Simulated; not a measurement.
The system is V.

```xyz
2
Lattice="2.6043 0.0000 0.0000 -1.3021 2.2554 0.0000 0.0000 0.0000 4.7233" Properties=species:S:1:pos:R:3 pbc="T T T"
V     0.0000    1.5036    1.1808
V     1.3021    0.7518    3.5425
```

This isn't the form of V at room conditions, which is bcc.

Base run:

```yaml
Program: an electronic-structure code
Functional: PBE
Potentials_or_basis: built-in PAW
Cutoff: "420 eV (not typed: the program's choice for these potentials)"
k_mesh: 10 × 10 × 5
Occupations: fermi-dirac, width 0.05 eV
Spin: collinear spin, ferromagnetic start
Starting_moments: "[3.0, 3.0] μB"
Fixed_moment: 6 μB
```

Its results: pressure 36.2 GPa; site moments V +2.39 μB.

Task: After a change of settings the same cell gave: pressure 8.9 GPa; site moments V +1.21 μB. Which change was it?
A. fixed moment from 6 μB to 4 μB; moments at the start from [3.0, 3.0] to [2.0, 2.0]
B. fixed moment from 6 μB to 8 μB; moments at the start from [3.0, 3.0] to [4.0, 4.0]
C. fixed moment from 6 μB to 3 μB; moments at the start from [3.0, 3.0] to [1.5, 1.5]
D. fixed moment from 6 μB to 1 μB; moments at the start from [3.0, 3.0] to [0.5, 0.5]

Result: C.

Caveats: the total moment is fixed, so each spin has its own Fermi level; the thresholds are loose for stress; the pressure on the cell as given is tens of GPa (some runs).

Time and hardware: 7 timed runs behind this (PBE single point; inputs of 2 atoms) needed 1.5 to 2.1 s of wall time each (median 1.6 s), on 2 threads of Arm Neoverse V2. Launch command: `dft run input.yaml --threads 2 --pin off --max-ram 5632MiB --backend cpu --events-out ev --progress --plain --runs-dir out`. The hosts were shared, and the program was a development build.
